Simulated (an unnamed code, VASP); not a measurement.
# Cross-check of TiO2 (Anatase) between VASP and the unnamed code

Aim: how closely do two programs agree when they are given the same cell, functional and k mesh? Of the first pair: The two relaxations start from unlike cells of this crystal (the structure described is the unnamed code's start), so only their ends are compared.

Program: the unnamed code. Level of theory: plane waves, with VASP 6.6.1 beside it; PBEsol with D3(BJ), BLYP and LDA, DFT+U. Results are calculated unless marked as measured.

**1. The structure**

It takes space group I4_1/amd (No. 141, tetragonal). Conventional cell: a = 3.784 Å, b = 3.784 Å, c = 9.515 Å, α = 90.00°, β = 90.00°, γ = 90.00°. Nearest to Ti lie 6 O at 1.93 to 1.98 Å. Nearest to O lie 3 Ti at 1.93 to 1.98 Å. Farther neighbours and most contacts between anions are not listed.

**2. The unnamed code: relaxation of cell and atoms, PBEsol with D3(BJ)**

The unnamed code runs on its default PAW (the set named soft_2) files.

The relaxed volume is the usual yardstick between codes: in a stiff, nearly cubic crystal its relative difference is about their pressure difference at one cell divided by the bulk modulus.

The input, input.yaml:

```yaml
crystal:
  lattice:
    - [-1.8921, 1.8921, 4.7573]
    - [1.8921, -1.8921, 4.7573]
    - [1.8921, 1.8921, -4.7573]
  atoms:
    - { symbol: Ti, position: [0.0, 0.0, 0.0], spin: 1.0 }
    - { symbol: Ti, position: [0.75, 0.25, 0.5], spin: 1.0 }
    - { symbol: O, position: [0.2081, 0.2081, 0.0] }
    - { symbol: O, position: [0.9581, 0.4581, 0.5] }
    - { symbol: O, position: [0.5419, 0.0419, 0.5] }
    - { symbol: O, position: [0.7919, 0.7919, 0.0] }
kpoints:
  mp_grid: { grid: [8, 8, 8] }
hamiltonian:
  xc: pbesol
  dispersion: d3bj
scf:
  occupations: { method: gaussian, width: 0.02 }
output:
  forces: true
  stress: true
  eigenvalues: true
  populations: true
magnetization:
  spin_polarized: true
relax:
  adjacent_minimum: "off"
  f_tol: 0.005
  max_steps: 60
  cell: { stress_tol: 0.03 }
```

Started as:

```bash
$ dft run input.yaml --threads 8 --pin off --max-ram 16384MiB --backend cpu --events-out ev --progress --plain --runs-dir out
```

Numbers of over 12 decimals in the logs are rounded to 6 here.

Log:

```text
basis.fft_grid_basis auto: the FFT boxes are laid along the combinations [[1, 0, 1], [0, 1, 1], [0, 0, 1]] of the cell's own vectors, 3.784, 3.784 and 5.458 Å long. The dense box has 27×27×40 points. Along the cell's own vectors, as sized, it would have 40×40×40, 2.19 times as many. Of the 16 symmetry operations that the crystal satisfies within crystal.symmetry.tolerance (time reversal apart; of a slab, those that k [...]
Engine: dft, aarch64-unknown-linux-gnu
Pseudopotentials: kind: paw
Pseudopotential: Ti, paw, valence charge 12, recommended cutoff 420 eV (normal), Ti.paw
Pseudopotential: O, paw, valence charge 6, recommended cutoff 420 eV (normal), O.paw
Functional definition: PBEsol
  exchange = pbesol_x
  correlation = pbesol_c
Crystal: 6 atoms, lattice volume = 68.125 Å³
Basis set: ecut = 420 eV, 1315 PW (Γ), FFT grids on a1+a3, a2+a3, a3, exchange–correlation on 54×54×80 points (8 copies of the dense FFT grid, shifted against one another)
Bands: 31, of which v1, the nominal top of the filled ones, is band 24 counted from 1 (23 counted from 0)
Symmetry: 16 space group operations
Space group: I41/amd (ITA 141), of the structure as read, at distance tolerance 4.1e-5 Å
Magnetic group: BNS 141.551 (UNI 1211), of the structure as read, at distance tolerance 4.1e-5 Å
k-points: 59 of 512
Non-local potential: Ti, projectors of the file, l = 0: 3, l = 1: 2, l = 2: 3, l = 3: 1
Non-local potential: O, projectors of the file, l = 0: 2, l = 1: 2, l = 2: 1
PAW form: soft (Blöchl's): semilocal exchange-correlation on the pseudo side does not see the compensation charge
PAW frozen core: Ti, regenerated for the run's functional, and the local potential with it (the file was generated under x = pbe(κ = 0.804, μ = 0.219515), c = pbe(β = 0.066725))
PAW frozen core: O, regenerated for the run's functional, and the local potential with it (the file was generated under x = pbe(κ = 0.804, μ = 0.219515), c = pbe(β = 0.066725))
PAW one-centre angular grid: Ti, 590 points (default); XC on 64 Gauss nodes
PAW one-centre angular grid: O, 110 points (default); XC on 64 Gauss nodes
Initial density: superposition of atomic densities (chi_scale 0.1, normalization cell, long waves kept (reshape's long-wave potential 0.00 eV rms))
Starting moments: Σ|m| = 2 μB on 2 of 6 sites
Initial wavefunctions: pseudopotential atomic-orbital guess
Functional: x = pbesol(κ = 0.804, μ = 0.123457), c = pbesol(β = 0.046)
SCF iter   1: F=—  HF=-7201.314365 eV  |F-HF|=—  |Δ(HF+E_count)|=         —  Δρ=4.54e-2 (↑4.34e-2 ↓4.54e-2)  dr2=2.43e0  dr2_m=6.98e-1  M=0.000 μB ∫|m|=0.695 μB  β_m=0.30  ethr=3.10e-3  ⟨swp⟩=5.8  Hψ=14836  notcnv=0
Mixer restart at iter 1: flushing history
preconditioner: auto → none  [insulator: Δε(μ)=1.857 eV  Ē_g=10.506 eV  σ=0.020 eV  W_gap=1.00  n_scr=14 (ndim 8)  ℏωp=25.4 eV  f_vac=0.000  D(μ)=0.00/eV (n_scr^D=0)  ε∞_Penn≈6.9]
SCF iter   2: F=—  HF=-7200.543365 eV  |F-HF|=—  |Δ(HF+E_count)|=   7.71e-1  Δρ=3.27e-2 (↑2.69e-2 ↓3.27e-2)  dr2=6.21e-1  dr2_m=3.57e-1  M=0.000 μB ∫|m|=0.618 μB  β_m=0.42  ethr=3.10e-3  ⟨swp⟩=2.1  Hψ=6497  notcnv=0  defer=132
SCF iter   3: F=—  HF=-7200.867207 eV  |F-HF|=—  |Δ(HF+E_count)|=   3.24e-1  Δρ=1.95e-2 (↑1.95e-2 ↓1.19e-2)  dr2=2.43e-1  dr2_m=1.06e-1  M=0.000 μB ∫|m|=0.395 μB  β_m=0.43  ethr=1.29e-3  ⟨swp⟩=2.1  Hψ=5772  notcnv=0  defer=132
SCF iter   4: F=—  HF=-7200.905940 eV  |F-HF|=—  |Δ(HF+E_count)|=         —  Δρ=7.14e-3 (↑6.32e-3 ↓7.14e-3)  dr2=3.88e-3  dr2_m=2.66e-2  M=0.000 μB ∫|m|=0.146 μB  β_m=0.43  ethr=5.07e-4  ⟨swp⟩=2.8  Hψ=7039  notcnv=0  defer=118
Mixer restart at iter 4: flushing history
SCF iter   5: F=—  HF=-7200.905719 eV  |F-HF|=—  |Δ(HF+E_count)|=   2.21e-4  Δρ=4.41e-3 (↑4.41e-3 ↓4.39e-3)  dr2=4.39e-4  dr2_m=1.19e-2  M=0.000 μB ∫|m|=0.104 μB  β_m=0.71  ethr=8.09e-6  ⟨swp⟩=2.0  Hψ=6081  notcnv=0  defer=118
SCF iter   6: F=—  HF=-7200.907879 eV  |F-HF|=—  |Δ(HF+E_count)|=   2.16e-3  Δρ=2.24e-3 (↑8.17e-4 ↓2.24e-3)  dr2=5.28e-3  dr2_m=3.27e-4  M=0.000 μB ∫|m|=0.022 μB  β_m=0.59  ethr=9.15e-7  ⟨swp⟩=2.7  Hψ=7936  notcnv=0  defer=118
SCF iter   7: F=—  HF=-7200.907324 eV  |F-HF|=—  |Δ(HF+E_count)|=   5.55e-4  Δρ=8.74e-4 (↑8.74e-4 ↓3.50e-4)  dr2=7.29e-4  dr2_m=9.40e-5  M=0.000 μB ∫|m|=0.012 μB  β_m=0.52  ethr=9.15e-7  ⟨swp⟩=3.1  Hψ=8133  notcnv=0  defer=118
SCF iter   8: F=—  HF=-7200.907333 eV  |F-HF|=—  |Δ(HF+E_count)|=   9.49e-6  Δρ=2.80e-4 (↑2.80e-4 ↓1.73e-4)  dr2=1.10e-5  dr2_m=2.95e-5  M=0.000 μB ∫|m|=0.006 μB  β_m=0.74  ethr=9.15e-7  ⟨swp⟩=2.0  Hψ=6072  notcnv=0  defer=118
[...]
SCF iter   4: F=—  HF=-7200.923099 eV  |F-HF|=—  |Δ(HF+E_count)|=   7.66e-6  Δρ=9.74e-6 (↑7.05e-6 ↓9.74e-6)  dr2=1.79e-7  dr2_m=1.78e-9  M=0.000 μB ∫|m|=0.000 μB  β_m=0.83  ethr=9.28e-10  ⟨swp⟩=2.0  Hψ=6494  notcnv=0
SCF iter   5: F=—  HF=-7200.923100 eV  |F-HF|=—  |Δ(HF+E_count)|=   9.63e-7  Δρ=1.31e-6 (↑9.84e-7 ↓1.31e-6)  dr2=3.43e-9  dr2_m=5.07e-11  M=0.000 μB ∫|m|=0.000 μB  β_m=0.77  ethr=3.73e-10  ⟨swp⟩=2.4  Hψ=6788  notcnv=0
[...]
preconditioner: auto → none  [insulator: Δε(μ)=2.129 eV  Ē_g=10.056 eV  σ=0.020 eV  W_gap=1.00  n_scr=14 (ndim 8)  ℏωp=25.7 eV  f_vac=0.092  D(μ)=0.00/eV (n_scr^D=0)  ε∞_Penn≈7.5]
SCF iter   2: F=—  HF=-7200.922904 eV  |F-HF|=—  |Δ(HF+E_count)|=   2.28e-9  Δρ=1.97e-6 (↑1.97e-6 ↓1.88e-6)  dr2=7.03e-9  dr2_m=1.71e-12  M=0.000 μB ∫|m|=0.000 μB  β_m=0.37  ethr=1.50e-11  ⟨swp⟩=2.7  Hψ=6999  notcnv=0
SCF iter   3: F=—  HF=-7200.922904 eV  |F-HF|=—  |Δ(HF+E_count)|=   2.69e-9  Δρ=1.02e-6 (↑1.02e-6 ↓1.01e-6)  dr2=4.07e-10  dr2_m=1.62e-12  M=0.000 μB ∫|m|=0.000 μB  β_m=0.59  ethr=1.46e-11  ⟨swp⟩=2.0  Hψ=5540  notcnv=0
SCF iter   4: F=—  HF=-7200.922904 eV  |F-HF|=—  |Δ(HF+E_count)|=   2.10e-9  Δρ=1.21e-7 (↑1.21e-7 ↓1.07e-7)  dr2=2.12e-11  dr2_m=1.62e-13  M=0.000 μB ∫|m|=0.000 μB  β_m=0.80  ethr=1.00e-12  ⟨swp⟩=2.2  Hψ=5779  notcnv=0
SCF iter   5: F=—  HF=-7200.922904 eV  |F-HF|=—  |Δ(HF+E_count)|=  1.46e-10  Δρ=6.46e-8 (↑6.46e-8 ↓5.87e-8)  dr2=6.48e-12  dr2_m=7.69e-15  M=0.000 μB ∫|m|=0.000 μB  β_m=0.73  ethr=1.00e-12  ⟨swp⟩=2.0  Hψ=3931  notcnv=0
SCF iter   6: F=-7200.922904 eV  HF=-7200.922904 eV  |F-HF|=1.82e-12  |Δ(HF+E_count)|=  5.46e-12  Δρ=2.95e-8 (↑2.95e-8 ↓2.68e-8)  dr2=2.35e-12  dr2_m=1.53e-15  M=0.000 μB ∫|m|=0.000 μB  ethr=1.00e-12  ⟨swp⟩=4.0  Hψ=13926  notcnv=0
the starting moments were not kept: the SCF closed with an absolute magnetisation of 5.0e-8 μB, where they sum to 2 μB in size (2 sites). That is at most 0.1 of that sum. Measured as dr2_m measures the in/out step, that magnetisation stands 4.5e-16 eV from none, at or under the dr2_threshold of 2.2e-11 eV: it is no larger than a step whose dr2_m would equal this threshold.
SCF 7 converged in 6 iterations: F = -7200.922904 eV  dr2 = 2.35e-12
relax step   7: F+E_penalty+E_count = -7200.92290393 eV  Δ(F+E_penalty+E_count) = +1.962e-4 eV  max|allowed force component| = 1.609e-4 eV/Å  Δτ_max = 0.0000 Å  P = -0.006 GPa  Ω = 66.832 Å³  stress off target by 1.68e-2 GPa  SCF on the basis re-selected at this cell (its energy is not comparable with the rows above)  (6 SCF iters)
basis re-selected at this cell: Δ(F+E_penalty+E_count) = +1.962e-4 eV, ΔP = -0.003 GPa vs the last step (what re-selecting the basis moved, of the pressure what is left beyond the Pulay correction that the steps carried, after the strain that the cell walked since its last selection, with what the two solves' SCF thresholds leave and, on support functions, any second-order correction that the steps lacked; it is no m [...]
SCF converged after 6 iterations
Magnetization: 0.0000 μB (24.0000 up, 24.0000 down)
Absolute magnetization: 0.0000 μB (∫|ρ↑−ρ↓|, with the PAW one-centre terms)
Spin contamination: 0.0000 ħ² per cell (⟨S²⟩ above its minimum at these occupations)
Per-site moments (μB) at R_I (Å): [(5.993106368807865e-9, 0.792223), (5.993106236073248e-9, 0.792223), (-6.249968732013302e-9, 0.792223), (-6.249968591372135e-9, 0.792223), (-6.249968572176341e-9, 0.792223), (-6.249968467093818e-9, 0.792223)]
Free energy (F): -7200.922904 eV
Harris-Foulkes:  -7200.922904 eV  (|F-HF|=1.82e-12)
Internal energy: -7200.922904 eV  (E = F + TS)
E sigma→0 (E₀):  -7200.922904 eV
Fermi energy:    8.505596 eV
--- Per-component energies (eV) ---
  E_band       = -446.200171
  E_kinetic    = 1247.087207
  E_local      = -3531.109143  (includes V_loc(G=0)·N_el)
  E_nonlocal   = 200.450960
  E_hartree    = 1366.771137
  E_xc         = -487.478254
  E_vxc        = -620.524972  (∫ρ·V_xc dr)
  E_paw        = -2649.339982  (= ΣΔE_a)
  E_vpaw       = -475.656550  (= ΣTr[D̂ρ^β])
  E_aug_tail   = 0.010038  (compensation charges beyond the density's cutoff)
  E_ewald      = -3346.536099
  E_disp       = -1.198688  (pairwise vdW)
  E_core_change = 0.419920  (= ΣΔE_core)
  E_smearing   = -0.000000  (= −TS)
  E_closure    = -0.000000  (closes the sum)
  Σ components = -7200.922904   (vs F -7200.922904, Δ=0.00e0)
--- Forces (eV/Å), atoms counted from 1 ---
  atom   1  Ti     0.00000000     0.00000000     0.00000000
  atom   2  Ti     0.00000000     0.00000000     0.00000000
  atom   3  O      0.00000000    -0.00000000     0.00016088
  atom   4  O     -0.00000000     0.00000000     0.00016088
  atom   5  O      0.00000000     0.00000000    -0.00016088
  atom   6  O      0.00000000     0.00000000    -0.00016088
  max |Σ_I F_I| component: 1.21e-17 eV/Å
--- Stress (GPa, compression-positive) ---
       -0.000654       0.000000      -0.000000
        0.000000      -0.000654      -0.000000
       -0.000000      -0.000000      -0.016824
  P = ⅓ Tr σ = -0.0060 GPa (-0.060 kbar)
--- Band table (eV; the first three rows and the last of 118) ---
  k-point 0 ↑: bands = [... 20 lower, 6.7178, 6.7178, 6.9659, 6.9659, 9.5701, 10.3668, 11.5151, 11.5151, ... 3 higher]
  k-point 1 ↑: bands = [... 20 lower, 6.3774, 6.3797, 6.7434, 7.1485, 10.2226, 10.4497, 10.9581, 11.3064, ... 3 higher]
  k-point 2 ↑: bands = [... 20 lower, 5.6005, 6.4904, 6.8497, 7.2028, 10.5039, 10.6629, 11.0491, 11.2927, ... 3 higher]
  k-point 58 ↓: bands = [... 20 lower, 6.1819, 6.1819, 7.3437, 7.3437, 9.9534, 9.9534, 11.3246, 11.3246, ... 3 higher]
--- Relaxed structure (5 steps of the walk, 5 accepted, 2 SCFs on fresh bases) ---
  F+E_penalty+E_count = -7200.92290393 eV   max|allowed force component| = 1.609e-4 eV/Å   (the final SCF, on the basis selected at the relaxed cell)
  cell:  # Å, volume = 66.8320 Å³
    - [-1.880926, 1.880926, 4.722599]
    - [1.880926, -1.880926, 4.722599]
    - [1.880926, 1.880926, -4.722599]
  atoms:
    - { symbol: Ti, position: [0, 0, 0] }
    - { symbol: Ti, position: [0.75, 0.250000, 0.5] }
    - { symbol: O, position: [0.208914, 0.208914, 0] }
    - { symbol: O, position: [0.958914, 0.458914, 0.5] }
    - { symbol: O, position: [0.541086, 0.041086, 0.500000] }
    - { symbol: O, position: [0.791086, 0.791086, 0] }
--- Löwdin populations: 6 sites ---
  site symbol       q [e]    m [muB]
     0     Ti     10.6788     0.0000
     1     Ti     10.6788     0.0000
     2      O      6.6195    -0.0000
     3      O      6.6195    -0.0000
     4      O      6.6195    -0.0000
     5      O      6.6195    -0.0000
  spilling = 0.003425 (of n_electrons = 48.000000)
```

It took 15 s on 8 threads of Arm Neoverse V2, shared host; peak memory 0.58 GiB.

(Continued in part 2 of 3.)

[Lines on the potential files, build, host, timing and source positions are cut from VASP's logs without a mark.]

[Logs are printed without paths, hosts, clocks, repeated set-up lines and the standing remarks that a program may print on its own settings, such as how far it seeks lower states.]

[Hosts, paths, dates, database ids (printed as entryN), source tags and the programs' standing remarks are cut or masked in the printed files.]

[VASP runs that did not converge can be left out without a line of their own.]
